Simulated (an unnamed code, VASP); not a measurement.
# One calculation of AlAs, two programs

File INCAR:

```
SYSTEM = AlAs
PREC = Accurate ; ENCUT = 520
EDIFF = 1E-7 ; ISMEAR = -1
SIGMA = 0.05 ; LREAL = .False.
LASPH = .True. ; NELM = 80
ALGO = Normal ; ISIF = 2
LWAVE = .False. ; LCHARG = .False.
GGA = PE ; NBANDS = 16
```

The input KPOINTS:

```
regular mesh
0
Gamma
  8 8 4
  0 0 0
```

Contents of POSCAR:

```
AlAs
1.0
    4.0023940520      0.0000000000      0.0000000000
   -2.0011970260      3.4661749250      0.0000000000
    0.0000000000      0.0000000000      6.5778050000
As Al
2 2
Direct
    0.6716520000      0.3393250000      0.8677550000
    0.3276500000      0.6701420000      0.3758920000
    0.6624270000      0.3238320000      0.5073750000
    0.3301090000      0.6585800000      0.0003930000
```

File input.yaml:

```yaml
crystal:
  lattice:
    - [4.002394052, 0.0, 0.0]
    - [-2.001197026, 3.466174925, 0.0]
    - [0.0, 0.0, 6.577805]
  atoms:
    - { symbol: As, position: [0.671652, 0.339325, 0.867755] }
    - { symbol: As, position: [0.32765, 0.670142, 0.375892] }
    - { symbol: Al, position: [0.662427, 0.323832, 0.507375] }
    - { symbol: Al, position: [0.330109, 0.65858, 0.000393] }
hamiltonian:
  xc: pbe
  pseudopotentials: { kind: paw }
kpoints:
  mp_grid: { grid: [8, 8, 4] }
scf:
  occupations: { method: fermi_dirac, width: 0.05 }
output:
  forces: true
  stress: true
  eigenvalues: true
```

Change from the starting cell: atoms moved at random, drawn with an rms of 0.05 Å.

Alike in both runs: task single point; functional PBE; k mesh 8 × 8 × 4; occupations fermi-dirac, width 0.05 eV; no spin polarisation.

```csv
,VASP,unnamed code
version,VASP 6.6.1,unnamed code
potentials or method,"VASP PAW PBE potentials, release 64 (As, Al)",unnamed-code PAW
plane-wave cutoff (eV),520,420
valence electrons in the cell,16,36
```

The unnamed code gave:

| Property | Result |
| --- | --- |
| gap on the k mesh at the Fermi level (eV) | 1.66 |
| least direct gap on the mesh (eV) | 1.72 |
| pressure (GPa) | 2.3 |
| largest component of the traceless stress (GPa) | 1.60 |
| rms of the force components (eV/Å) | 0.432 |

Problem. Which values does VASP return?

Solution. gap on the k mesh at the Fermi level (eV): 1.65; least direct gap on the mesh (eV): 1.72; pressure (GPa): 2.5; largest component of the traceless stress (GPa): 1.62; rms of the force components (eV/Å): 0.435.

Atom by atom the forces differ by 0.003 eV/Å (rms over components). The functional is the same, so the differences come from potentials, cutoffs and numerics. The two sets of potentials don't hold the same shells in valence.

A k mesh can miss the band edges.

Cost of the runs:

|  | VASP | unnamed code |
| --- | --- | --- |
| wall time | not given | 13 s |
| run on | 1 core | 2 threads |
| processor | AMD EPYC 9R45 (Zen 5) | Intel Xeon at 2.7 GHz |
| launch command | `mpirun -np 1 vasp_std > vasp.out` | `dft run input.yaml --threads 2 --pin off --max-ram 5120MiB --backend cpu --events-out ev --progress --plain --runs-dir out` |

Each time is that of a single run on a shared host, so it is rough. A time includes anything else that the run computed. The unnamed code was a development build.
